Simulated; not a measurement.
# YN: a tetragonal deformation path

The task here is to estimate one member of a computed series from the others.

Program: an electronic-structure code. Level of theory: DFT PBEsol, scalar-relativistic, plane waves, PAW. These are calculated values, not measurements.

## The structure to begin with

Symmetry: Fm-3m, No. 225, cubic system. The conventional cell has a = 4.877 Å, b = 4.877 Å, c = 4.877 Å, α = 90.00°, β = 90.00°, γ = 90.00°. Y (site symmetry m-3m) has 6 N at 2.44 Å in its first shell of neighbours. N (site symmetry m-3m) is surrounded by 6 Y at 2.44 Å.

Coordinates:

```cif
data_structure
_symmetry_space_group_name_H-M 'Fm-3m'
_symmetry_Int_Tables_number 225
_cell_length_a 4.8770
_cell_length_b 4.8770
_cell_length_c 4.8770
_cell_angle_alpha 90.000
_cell_angle_beta 90.000
_cell_angle_gamma 90.000
_cell_volume 116.00
loop_
_atom_site_label
_atom_site_type_symbol
_atom_site_symmetry_multiplicity
_atom_site_Wyckoff_symbol
_atom_site_fract_x
_atom_site_fract_y
_atom_site_fract_z
_atom_site_occupancy
Y1 Y 4 a 0.00000 0.00000 0.00000 1
N1 N 4 b 0.50000 0.00000 0.00000 1
```

No relaxation comes first: the listed cell is the starting point.

## The reference cell

Reference values: F = -4177.2394 eV; pressure -2.14 GPa; largest force 0.000 eV/Å; gap on the mesh 0.10 eV. It was computed beforehand with the settings of the runs below.

The first run:

At fixed volume and fractional coordinates, lengths along (0.000, 0.000, 1.000) are scaled against those across it; ρ is that ratio over its starting value.

input.yaml reads:

```yaml
crystal:
  lattice:
    - [0.0, 2.7372614976, 1.9352438788]
    - [2.7372614976, 0.0, 1.9352438788]
    - [2.7372614976, 2.7372614976, 0.0]
  atoms:
    - { symbol: "Y", position: [0.0, 0.0, 0.0] }
    - { symbol: "N", position: [0.5, 0.5, 0.5] }
basis:
  ecutwfc: 420
kpoints:
  mp_grid: { grid: [14, 14, 14] }
hamiltonian:
  xc: pbesol
scf:
  occupations: { method: gaussian, width: 0.03 }
output:
  forces: true
  stress: true
  eigenvalues: true
  write_density: true
  write_potential: true
  elf: true
  volumetric_format: npy
```

On the command line:

```
$ dft run input.yaml --threads 1 --pin off --max-ram 2560MiB --backend cpu --events-out ev --progress --plain --runs-dir out
```

Steps of the session up to this table: ρ = 0.707; Point ρ = 1.414; ρ = 0.850; Point ρ = 1.200; At ρ = 0.780; At ρ = 1.300; Point ρ = 0.920; At ρ = 1.100; Point ρ = 0.650; ρ = 1.500; At ρ = 0.960; ρ = 1.050.

One of the session's tables, all rows but one given; the rest of the session is left out.

Collected from the runs (energy zero: the undisturbed cell):

```
    ρ  ΔE (meV/atom)  pressure (GPa)
0.650         2283.3            58.2
0.707         1429.1            40.2
0.780          655.9            21.8
0.850          247.3             8.1
0.920           57.8             0.5
0.960           13.1            -1.5
1.000            0.0            -2.1
1.050           16.9            -1.3
1.100           62.1             1.1
1.200          217.4             9.1
1.300          445.0            20.3
1.414              ?               ?
1.500         1084.8            48.0
```

**Question.** Estimate the row for ρ = 1.414.

Worked estimate for «ΔE (meV/atom)». A straight line through the neighbours (1.300, 445.0) and (1.500, 1084.8) gives 445.0 + (1084.8 − 445.0) × (1.414 − 1.300) / (1.500 − 1.300) = 809.7; a parabola fitted to 3 rows on both sides gives 779.5.

The run gave: ΔE (meV/atom): 783.2; pressure (GPa): 35.7. In «ΔE (meV/atom)» the line misses by +26.5 and the parabola by -3.7.

Timing: 13 of the runs behind this (PBEsol single point; inputs of 2 atoms) took 2.1 to 6.6 s of wall time each (median 4.6 s), on one thread of Arm Neoverse V1. The hosts were shared with other jobs. The program was a development build.
